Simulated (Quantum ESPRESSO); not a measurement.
TiAu:

```xyz
2
Lattice="3.2540 0.0000 0.0000 0.0000 3.2540 0.0000 0.0000 0.0000 3.2540" Properties=species:S:1:pos:R:3 pbc="T T T"
Au    0.0000    0.0000    0.0000
Ti    1.6270    1.6270    1.6270
```

Measurements of this composition are mostly on another form, of space group No. 51.

* Program: Quantum ESPRESSO 7.5
* Task: phonons and electron-phonon coupling
* Functional: PBE
* Potentials or basis: GBRV 1.5 PBE
* Cutoff: 612 eV
* Density cutoff: 4898 eV
* k mesh: 6 × 6 × 6
* Occupations: methfessel-paxton, width 0.272 eV
* Spin: no spin polarisation
* Mixing beta: 0.5
* Most SCF iterations: 120
* SCF threshold: 4e-10 Ry
* q mesh: 3 × 3 × 3

The cell and the atoms were relaxed first, to 17.35 Å³/atom (a = 3.262 Å, b = 3.262 Å, c = 3.262 Å, α = 90.00°, β = 90.00°, γ = 90.00°), and the response was taken there.

Task: Is this structure dynamically stable at this level, and how far does the spectrum reach?

Result: No: the interpolated spectrum has imaginary modes, down to 64i cm⁻¹ near M. The highest frequency is 217 cm⁻¹.

Phonon frequencies at the corners of the path (cm⁻¹, interpolated; i marks imaginary ones):
```csv
point,frequencies
Γ,0 0 0 143 143 143
X,58 58 72 172 172 217
M,64i 64i 19 131 212 212
R,55 55 55 195 195 195
```

Phonon states per cell in windows of 20 cm⁻¹ (negative: imaginary):
```csv
from (cm⁻¹),total,Au,Ti
-80,0.00,0.00,0.00
-60,0.40,0.35,0.05
-40,0.45,0.40,0.05
-20,0.32,0.28,0.04
0,0.24,0.21,0.02
20,0.40,0.37,0.02
40,1.03,1.00,0.03
60,0.16,0.16,0.00
80,0.00,0.00,0.00
100,0.00,0.00,0.00
120,0.02,0.00,0.02
140,0.42,0.02,0.40
160,0.87,0.06,0.81
180,0.85,0.06,0.79
200,0.84,0.07,0.76
```

Caveat: the k mesh is coarse; the mesh is thin for the phonons of a metal; some modes are imaginary; the interpolated spectrum has imaginary branches, which spoil the λ, ω_log and α²F that the log prints; λ from interpolated matrix elements is rough: modes that symmetry makes equal can differ by tens of percent.

The Quantum ESPRESSO run behind this (2 atoms in its input) needed 30 min of wall time on one thread of Arm Neoverse V2. The host was shared with other jobs, which can slow a run.
